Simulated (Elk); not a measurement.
# Pt in Elk: band structure with PBEsol

Aim: the band structure of Pt with PBEsol.

All numbers are computed with Elk 11.2.3 (patched build); they aren't measurements. Logs are shortened: lines on timing, memory, paths and dates and some standing lists are left out, and cuts for length are marked.

**1. The cell of the first run**

The cell holds a slab with vacuum, 6 atoms: a = 2.769 Å, b = 2.769 Å, c = 24.789 Å, α = 90.00°, β = 90.00°, γ = 90.00°.

**2. Band structure, PBEsol (the (1 0 0) slab of Pt, cut from the database cell, not relaxed)**

elk.in reads:

```
tasks
  0
  21

xctype
  22

rgkmax
  8.0

gmaxvr
  14.0

lmaxapw
  9

lmaxo
  8

nrmtscf
  1.5

nempty
  8

epspot
  1e-06

epsengy
  1e-05

maxscl
  120

stype
  3

swidth
  0.001837466

tforce
  .true.

plot1d
  8 80
  0.0 0.0 0.0
  0.0 0.5 0.0
  0.5 0.5 0.0
  0.0 0.0 0.0
  0.0 0.0 0.5
  0.0 0.5 0.5
  0.5 0.5 0.5
  0.0 0.0 0.5

sppath
  './'

avec
  5.23244137639 0.00000000000 0.00000000000
  0.00000000000 5.23244137639 0.00000000000
  0.00000000000 0.00000000000 46.84536576641

atoms
  1
  'Pt.in'
  6
  0.5000000000 0.5000000000 0.3025474495   0.000 0.000 0.000
  0.0000000000 0.0000000000 0.3815284697   0.000 0.000 0.000
  0.5000000000 0.5000000000 0.4605094899   0.000 0.000 0.000
  0.0000000000 0.0000000000 0.5394905101   0.000 0.000 0.000
  0.5000000000 0.5000000000 0.6184715303   0.000 0.000 0.000
  0.0000000000 0.0000000000 0.6974525505   0.000 0.000 0.000

ngridk
  7 7 1
```

Pt.in reads:

```
 'Pt'                                       : spsymb
 'platinum'                                 : spname
  -78.0000                                  : spzn
   355605.4401                              : spmass
  0.226455E-06    2.5000    42.0382    700    : rminsp, rmt, rmaxsp, nrmt
  22                                        : nstsp
   1   0   1   2.00000  T                   : nsp, lsp, ksp, occsp, spcore
   2   0   1   2.00000  T
   2   1   1   2.00000  T
   2   1   2   4.00000  T
   3   0   1   2.00000  T
   3   1   1   2.00000  T
   3   1   2   4.00000  T
   3   2   2   4.00000  T
   3   2   3   6.00000  T
   4   0   1   2.00000  T
   4   1   1   2.00000  T
   4   1   2   4.00000  T
   4   2   2   4.00000  T
   4   2   3   6.00000  T
   4   3   3   6.00000  F
   4   3   4   8.00000  F
   5   0   1   2.00000  T
   5   1   1   2.00000  F
   5   1   2   4.00000  F
   5   2   2   4.00000  F
   5   2   3   5.00000  F
   6   0   1   1.00000  F
   1                                        : apword
    0.1500   0  F                           : apwe0, apwdm, apwve
   0                                        : nlx
   7                                        : nlorb
   0   2                                    : lorbl, lorbord
    0.1500   0  F                           : lorbe0, lorbdm, lorbve
    0.1500   1  F
   1   2                                    : lorbl, lorbord
    0.1500   0  F                           : lorbe0, lorbdm, lorbve
    0.1500   1  F
   2   2                                    : lorbl, lorbord
    0.1500   0  F                           : lorbe0, lorbdm, lorbve
    0.1500   1  F
   3   2                                    : lorbl, lorbord
    0.1500   0  F                           : lorbe0, lorbdm, lorbve
    0.1500   1  F
   3   2                                    : lorbl, lorbord
    0.1500   0  F                           : lorbe0, lorbdm, lorbve
   -2.5235   0  T
   1   2                                    : lorbl, lorbord
    0.1500   0  F                           : lorbe0, lorbdm, lorbve
   -1.9151   0  T
   2   2                                    : lorbl, lorbord
    0.1500   0  F                           : lorbe0, lorbdm, lorbve
   -0.2143   0  T
```

Potentials or basis: APW+lo.

Run with:

```bash
OMP_NUM_THREADS=8 elk
```

INFO.OUT:

```text
┌─────────────────────────┐
│ Elk code version 11.2.3 │
└─────────────────────────┘

All units are atomic (Hartree, Bohr, etc.)

┌─────────────────────────────────────────────────┐
│ Ground-state run starting from atomic densities │
└─────────────────────────────────────────────────┘

Lattice vectors :
   5.232441376       0.000000000       0.000000000
   0.000000000       5.232441376       0.000000000
   0.000000000       0.000000000       46.84536577

Reciprocal lattice vectors :
   1.200813321       0.000000000       0.000000000
   0.000000000       1.200813321       0.000000000
   0.000000000       0.000000000      0.1341260807

Unit cell volume      :    1282.553165
Brillouin zone volume :   0.1934034551

Muffin-tin inner radius fraction :   0.1000000000E-01

Nuclei treated as point charges

Species : 1 (Pt)
 parameters loaded from : Pt.in
 name : platinum
 nuclear charge    :   -78.00000000
 electronic charge :    78.00000000
 atomic mass :    355605.4401
 muffin-tin radius :    2.500000000
 number of radial points in muffin-tin :   1049
 inner part over the whole radius :   0.9896323679E-02
 number on inner part of muffin-tin    :    758
 approximate nuclear radius :   0.1029052813E-03
 number of mesh points to nuclear radius :    412
 atomic positions (lattice), magnetic fields (Cartesian) :
  1 :   0.25000000  0.25000000  0.30254745    0.00000000  0.00000000  0.00000000
  2 :  -0.25000000 -0.25000000  0.38152847    0.00000000  0.00000000  0.00000000
  3 :   0.25000000  0.25000000  0.46050949    0.00000000  0.00000000  0.00000000
  4 :  -0.25000000 -0.25000000 -0.46050949    0.00000000  0.00000000  0.00000000
  5 :   0.25000000  0.25000000 -0.38152847    0.00000000  0.00000000  0.00000000
  6 :  -0.25000000 -0.25000000 -0.30254745    0.00000000  0.00000000  0.00000000

Total number of atoms per unit cell :    6
Total muffin-tin volume :    392.6990817
 ratio of muffin-tin to unit cell volume :   0.3061854217

Spin treatment :
 spin-unpolarised

Number of Bravais lattice symmetries :   16
Number of crystal symmetries         :   16
Crystal has inversion symmetry
Real symmetric eigensolver will be used

k-point grid :      7     7     1
k-point offset :    0.000000000       0.000000000       0.000000000
k-point set is reduced with full crystal symmetry group
Total number of k-points :       10

Muffin-tin radius times maximum |G+k| :    8.000000000
 using average radius
Maximum |G+k| for APW functions       :    3.200000000
Maximum (1/2)|G+k|²                   :    5.120000000
Maximum |G| for potential and density :    14.00000000
Constant for pseudocharge density :    9
 order of it for each species :   16
 order of it for pair densities of each species (exact exchange by exxq0 0: 18) :   13
[... 136 lines left out ...]

[... 21 loops left out; their totals and residuals stand in TOTENERGY.OUT and RMSDVS.OUT ...]

┌──────────────────┐
│ Loop number : 24 │
└──────────────────┘

Energies :
 Fermi                       :     0.96494921290000E-01
 sum of occupied eigenvalues :     -68096.616612961
 electron kinetic            :      126610.78744580
 core electron kinetic       :      121666.29247632
 Coulomb                     :     -235147.52225459
 Coulomb potential           :     -191924.49947990
 nuclear-nuclear             :      44410.759183626
 electron-nuclear            :     -367329.98081697
 Madelung                    :     -139185.27251464
 xc potential                :     -2782.9045788597
 exchange                    :     -2080.3962442736
 correlation                 :     -32.220723612637
 electron entropic           :    -0.30313548800802E-02
 total energy                :     -110649.35480803
[... 11 lines left out ...]
 valence                     :    180.0000000
 interstitial                :    9.112866025
 muffin-tins (core leakage)
  species : 1 (Pt)
   atom 1                    :    76.38588167     (  0.7442869713E-03)
   atom 2                    :    76.51800769     (  0.7502428098E-03)
   atom 3                    :    76.53967763     (  0.7524455010E-03)
   atom 4                    :    76.53967763     (  0.7524455010E-03)
   atom 5                    :    76.51800769     (  0.7502428098E-03)
   atom 6                    :    76.38588167     (  0.7442869713E-03)
 total in muffin-tins        :    458.8871340
 total calculated charge     :    467.9959499
 total charge                :    468.0000000
 error                       :   0.4050121795E-02

RMS change in Kohn-Sham potential (target) :   0.2151924862E-06 (  0.1000000000E-05)
Absolute change in total energy (target)   :   0.9727969882E-05 (  0.1000000000E-04)

Convergence targets achieved

┌──────────────────┐
│ Loop number : 25 │
└──────────────────┘

Energies :
 Fermi                       :     0.96494941486622E-01
 sum of occupied eigenvalues :     -68096.616595673
 electron kinetic            :      126610.78746460
 core electron kinetic       :      121666.29249510
 Coulomb                     :     -235147.52226031
 Coulomb potential           :     -191924.49946450
 nuclear-nuclear             :      44410.759183626
 electron-nuclear            :     -367329.98084357
 Madelung                    :     -139185.27252806
 xc potential                :     -2782.9045957711
 exchange                    :     -2080.3962441392
 correlation                 :     -32.220723603322
 electron entropic           :    -0.30313554035697E-02
 total energy                :     -110649.35479481
[... 11 lines left out ...]
 valence                     :    180.0000000
 interstitial                :    9.112866038
 muffin-tins (core leakage)
  species : 1 (Pt)
   atom 1                    :    76.38588132     (  0.7442870169E-03)
   atom 2                    :    76.51800815     (  0.7502428183E-03)
   atom 3                    :    76.53967751     (  0.7524455269E-03)
   atom 4                    :    76.53967751     (  0.7524455269E-03)
   atom 5                    :    76.51800815     (  0.7502428183E-03)
   atom 6                    :    76.38588132     (  0.7442870169E-03)
 total in muffin-tins        :    458.8871340
 total calculated charge     :    467.9959499
 total charge                :    468.0000000
 error                       :   0.4050121989E-02

┌──────────────────────────────┐
│ Self-consistent loop stopped │
└──────────────────────────────┘

Warning : core states of species 1 leak from the muffin-tin :   0.7524455269E-03

Wrote STATE.OUT

Warning : forces can be off the total's slope at a low rgkmax or by a GGA

Forces :
 species :    1 (Pt)
  atom :    1
   Hellmann-Feynman          :     0.00000000   -0.00000000    0.89869955
   IBS                       :    -0.00000000    0.00000000   -0.89577980
   total force               :    -0.00000000   -0.00000000    0.00291975
   total magnitude           :     0.00291975
  atom :    2
   Hellmann-Feynman          :     0.00000000   -0.00000000   -0.24319280
   IBS                       :    -0.00000000    0.00000000    0.23918389
   total force               :    -0.00000000    0.00000000   -0.00400891
   total magnitude           :     0.00400891
  atom :    3
   Hellmann-Feynman          :    -0.00000000    0.00000000   -0.03944949
   IBS                       :     0.00000000    0.00000000    0.03918550
   total force               :    -0.00000000    0.00000000   -0.00026400
   total magnitude           :     0.00026400
  atom :    4
   Hellmann-Feynman          :     0.00000000    0.00000000    0.03944949
   IBS                       :     0.00000000   -0.00000000   -0.03918550
   total force               :     0.00000000   -0.00000000    0.00026400
   total magnitude           :     0.00026400
  atom :    5
   Hellmann-Feynman          :    -0.00000000    0.00000000    0.24319280
   IBS                       :     0.00000000   -0.00000000   -0.23918389
   total force               :     0.00000000   -0.00000000    0.00400891
   total magnitude           :     0.00400891
  atom :    6
   Hellmann-Feynman          :     0.00000000   -0.00000000   -0.89869955
   IBS                       :     0.00000000    0.00000000    0.89577980
   total force               :     0.00000000    0.00000000   -0.00291975
   total magnitude           :     0.00291975
```

Wall time 63 s (8 threads of Arm Neoverse V2, shared host); peak memory 1 GiB.

Results:

* Free energy: -3010922.3312 eV
* Largest force: 0.206 eV/Å
* Band gap along the path: none (metal or under the smearing width)
* Density of states at the Fermi level: 9.56 states/eV per cell

Forces on the atoms (eV/Å):
```
Pt   0.000  0.000  0.150
Pt   0.000  0.000 -0.206
Pt   0.000  0.000 -0.014
Pt   0.000  0.000  0.014
Pt   0.000  0.000  0.206
Pt   0.000  0.000 -0.150
```

Levels at the corners of the path, in eV from the Fermi level:
```
point  band 88  band 89  band 90  band 91  band 92  band 93
    Γ    -0.83    -0.37    -0.20    -0.20     0.04     0.11
    X    -0.43    -0.02    -0.02     0.65     0.65     1.61
    M     0.45     1.08     1.08     2.67     2.67     4.67
    Γ    -0.83    -0.37    -0.20    -0.20     0.04     0.11
    Z    -0.83    -0.37    -0.20    -0.20     0.04     0.10
    R    -0.43    -0.02    -0.02     0.65     0.65     1.61
    A     0.45     1.08     1.08     2.67     2.67     4.67
    Z    -0.83    -0.37    -0.20    -0.20     0.04     0.10
```

Caveat: with lmaxo under 10 this program's forces and energies of distorted or low-symmetry cells aren't converged; spin-orbit coupling is left out, which moves the levels of the heavy elements; forces at this basis size can be off by some per cent; some core charge leaks from the spheres.
